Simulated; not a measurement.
YNi2P2:

```
CELL_PARAMETERS angstrom
-1.92950 1.92950 4.66600
1.92950 -1.92950 4.66600
1.92950 1.92950 -4.66600
ATOMIC_POSITIONS crystal
Y 0.00000 0.00000 0.00000
Ni 0.25000 0.75000 0.50000
Ni 0.75000 0.25000 0.50000
P 0.62500 0.62500 0.00000
P 0.37500 0.37500 0.00000
```

Base run:

* Program: an electronic-structure code
* Functional: PBE
* Potentials or basis: built-in PAW
* Cutoff: 420 eV (not typed: the program's choice for these potentials)
* k mesh: 10 × 10 × 10
* Occupations: gaussian, width 0.1 eV
* Spin: collinear spin, ferromagnetic start
* Starting moments: [0.0, 1.0, 1.0, 0.0, 0.0] μB

Its results: band gap on the k mesh none (metal or under the smearing width); pressure 3.3 GPa; net moment 0.00 μB per cell; largest force 0.292 eV/Å.

Question: The run is repeated on the same cell with these changes: functional from PBE to RPBE; occupations from gaussian, width 0.1 eV to gaussian, width 0.02 eV. What comes out?

Answer: Band gap on the k mesh none (metal or under the smearing width); pressure 6.7 GPa; net moment 0.00 μB per cell; largest force 0.411 eV/Å.

Caveats: the cell's inner coordinates are idealised or old, which leaves forces on the atoms; the starting moments weren't kept; the PAW data sets come from PBE, with cores solved anew for the run's functional, which leaves a small shift of forces and pressure (some runs).

Wall times with 5 atoms in the input: RPBE single point, 20 s; PBE single point, 25 s. They ran on 2 threads of Arm Neoverse V2. Launch command: `dft run input.yaml --threads 2 --pin off --max-ram 5632MiB --backend cpu --events-out ev --progress --plain --runs-dir out`. This isn't a like-for-like benchmark. The hosts were shared, and the program was a development build.
